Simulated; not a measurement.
LuAs:

```
Lu As
1.0
     0.00000    2.83819    2.83819
     2.83819    0.00000    2.83819
     2.83819    2.83819    0.00000
Lu As
1 1
Cartesian
  2.8382 2.8382 2.8382
  0.0000 0.0000 0.0000
```

The cell is a database's computed one.

Base run:

```yaml
Program: an electronic-structure code
Functional: PBE
Potentials_or_basis: all-electron LAPW, scalar-relativistic
Cutoff: 244 eV (chosen from the basis error)
Basis_error_allowed: 0.001 eV/atom
k_mesh: 8 × 8 × 8
Occupations: gaussian, width 0.03 eV
Spin: no spin polarisation
```

Its results: pressure 0.9 GPa.

The run is repeated on the same cell with these changes: functional from PBE to PBEsol; occupations from gaussian, width 0.03 eV to fermi-dirac, width 0.05 eV. What comes out?

Pressure -2.8 GPa.

Timing: of two timed runs behind this, the shorter took 6.8 s of wall time and the longer 15 s, on one thread of Arm Neoverse V2 or Intel Xeon Platinum 8488C (Sapphire Rapids). Shared hosts; development build.
